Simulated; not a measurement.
# Relaxing NbN

Theory: DFT PBE, scalar-relativistic, plane waves, PAW. (420 eV cutoff, 18×18×14 k-mesh, Gaussian smearing of 0.10 eV, no spin polarisation)

What was changed in VN: V → Nb on all its sites, cell and atoms relaxed.

Command:

```bash
dft run input.yaml --threads 1 --pin off --max-ram 2560MiB --backend cpu --events-out ev --progress --plain --runs-dir out
```

Input:

```yaml
crystal:
  lattice:
    - [2.9611200312, 0.0, 0.0]
    - [-1.4805600156, 2.5644051706, 0.0]
    - [0.0, 0.0, 2.8833241518]
  atoms:
    - { symbol: Nb, position: [0.6666666667, 0.3333333333, 0.0] }
    - { symbol: "N", position: [0.3333333333, 0.6666666667, 0.5] }
basis:
  ecutwfc: 420
kpoints:
  mp_grid: { grid: [18, 18, 14] }
hamiltonian:
  xc: pbe
scf:
  occupations: { method: gaussian, width: 0.1 }
output:
  forces: true
  stress: true
  eigenvalues: true
  write_density: true
  write_potential: true
  elf: true
  volumetric_format: npy
relax:
  adjacent_minimum: "off"
  f_tol: 0.01
  max_steps: 60
  cell: { stress_tol: 0.1 }
```

F is the free energy. Steps run on the plane waves of an earlier cell, but the last one, and at times one on the way, on a freshly chosen basis, so a repeated geometry can differ a little in energy.

Steps:

```
step F − F(1) (eV) largest force component (eV/Å) V (Å³/atom) P (GPa)
   1         0.0000                           0.000       10.947    -0.08
   2         0.0000                           0.000       10.946    -0.01
   3         0.0000                           0.000       10.945     0.00
   4         0.0000                           0.000       10.945     0.00
```

Relaxed structure:

```yaml
crystal:
  lattice:
    - [2.96127, 0.00000, 0.00000]
    - [-1.48064, 2.56454, 0.00000]
    - [0.00000, 0.00000, 2.88238]
  atoms:
    - { symbol: Nb, position: [0.66667, 0.33333, 0.00000] }
    - { symbol: N, position: [0.33333, 0.66667, 0.50000] }
```

The structure is hexagonal, space group P-6m2 (No. 187). Conventional cell: a = 2.961 Å, b = 2.961 Å, c = 2.882 Å, α = 90.00°, β = 90.00°, γ = 120.00°. Nb (site symmetry -6m2) has 6 N at 2.24 Å as nearest neighbours. Around N (site symmetry -6m2) lie 6 Nb at 2.24 Å.

The run converged. The run took 79 s on 1 thread of Intel(R) Xeon(R) Processor @ 2.50GHz (Skylake/Cascade Lake), with other jobs on the host, peak memory 0.43 GiB.